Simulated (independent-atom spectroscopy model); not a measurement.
YMoClO₄: microprobe k-ratios

Material: YMoClO₄, density 3.948 g/cm³ (from a cell in the Crystallography Open Database). Simulated microprobe data: single-scattering Monte Carlo (8000 tracks, Dirac elastic cross sections, Joy-Luo stopping), k-ratios against notional pure-element standards, absorption on the way out, no fluorescence or Coster-Kronig feeding. H to Be give no line. Absorption of lines under 1 keV comes from tables that are poor there, so their k-ratios are uncertain by tens of per cent; lines near an edge of the matrix are ill-defined too.

Beam 15 keV at normal incidence, take-off angle 52.5°.

```csv
line,mass share (%),k-ratio,k / mass fraction,escaping fraction,mean depth (nm)
Y Lα,31.3,0.281,0.90,0.84,430
Mo Lα,33.7,0.273,0.81,0.78,420
Cl Kα,12.5,0.104,0.83,0.76,420
O Kα,22.5,0.0645,0.29,0.17,480
```

Run: 0.61 s of CPU time on 1 thread of Intel(R) Xeon(R) Processor @ 2.60GHz (shared host), peak memory 0.87 GiB. The time includes the standards where they had not yet been cached.
